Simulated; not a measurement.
Input and command of a plane-wave DFT calculation:

```yaml
crystal:
  lattice:
    - [4.145, 0.0, 0.0]
    - [-2.0725, 3.5896752987, 0.0]
    - [0.0, 0.0, 9.496]
  atoms:
    - { symbol: Hg, position: [0.7198, 0.0, 0.6666666667] }
    - { symbol: Hg, position: [0.0, 0.7198, 0.3333333333] }
    - { symbol: Hg, position: [0.2802, 0.2802, 0.0] }
    - { symbol: S, position: [0.4889, 0.0, 0.1666666667] }
    - { symbol: S, position: [0.0, 0.4889, 0.8333333333] }
    - { symbol: S, position: [0.5111, 0.5111, 0.5] }
basis:
  ecutwfc: 500
kpoints:
  mp_grid: { grid: [6, 6, 2] }
hamiltonian:
  xc: r2scan
scf:
  occupations: { method: gaussian, width: 0.1 }
output:
  forces: true
  stress: true
  eigenvalues: true
```

```bash
dft run input.yaml --threads 1 --pin off --max-ram 2560MiB --backend cpu --events-out ev --progress --plain --runs-dir out
```

Processor: Intel(R) Xeon(R) Platinum 8488C (Sapphire Rapids), 1 thread, on a host shared with other jobs.

**Question.** How long does it run, and how much memory does it take?

**Answer.** About 11 s on 1 thread of Intel(R) Xeon(R) Platinum 8488C (Sapphire Rapids), on a shared host, peak memory 0.71 GiB. It solves 47 bands at 14 k points (the mesh reduced by the symmetry that the task leaves, which can be less than the crystal's) with about 3593 plane waves, in 6 SCF iterations.
